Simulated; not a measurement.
## La4Ti3O12, one structure, two calculations

Cell: a computed structure from the Materials Project (it need not be an observed phase), atoms as given.

Space group R-3:H (No. 148); a = 5.6022, c = 26.3701 Å, γ = 120.00°.

```csv
site,Wyckoff,site symmetry,x,y,z
La1,6c,3.,0.0000,0.0000,0.8657
La3,6c,3.,0.0000,0.0000,0.7126
Ti5,3a,-3.,0.0000,0.0000,0.0000
Ti6,6c,3.,0.0000,0.0000,0.5756
O8,18f,1,0.7580,0.0970,0.5445
O14,18f,1,0.7688,0.1030,0.3746
```

One atom of each set is listed; the run and its k-mesh use a cell of 19 atoms with edges of 9.37, 9.37, 9.37 Å.

First run. The numbers come from a DFT calculation (PBE, plane waves and PAW, scalar-relativistic, 420 eV cutoff, Γ-centred 5×5×5 k-points, Fermi–Dirac smearing 0.02 eV).

```csv
site,V_zz (10²¹ V/m²),η
La1,8.16,0.00
La3,4.39,0.00
Ti5,1.66,0.00
Ti6,4.22,0.00
O8,-1.29,0.53
O14,1.59,0.90
```

Second run. The same atoms and settings, except that the functional is r2SCAN and the cutoff is 500 eV.

Task: What does the second run give?

Result: 

```
site   V_zz     η  change of V_zz
 La1   8.23  0.00           +0.07
 La3   4.26  0.00           -0.13
 Ti5   1.66  0.00            0.00
 Ti6   4.11  0.00           -0.11
  O8  -1.30  0.70           -0.01
 O14   1.79  0.81           +0.20
```

The largest change of V_zz is on O14, from 1.59 to 1.79. In per cent, |V_zz| changes by -3 to +1 on La, -3 to 0 on Ti, +1 to +13 on O (all sites that start above 0.5). Where |V_zz| stays above 0.1, η moves most on O8, from 0.53 to 0.70.

Without spin–orbit coupling (the program notes it for La) the gradients can shift by some per cent, and by up to a factor of two, as the program warns.
For the second run: The largest force is 0.4 eV/Å, so the atoms aren't at the calculated equilibrium and relaxing them would move these values.

Of two timed runs behind this (inputs of 19 atoms), the shorter needed 88 s of wall time and the longer 3.7 min, on one thread of Arm Neoverse N1. Launch command: `dft run input.yaml --threads 1 --pin off --max-ram 2560MiB --backend cpu --events-out ev --progress --plain --runs-dir out`. The hosts were shared, so the times are rough. The program was a development build.
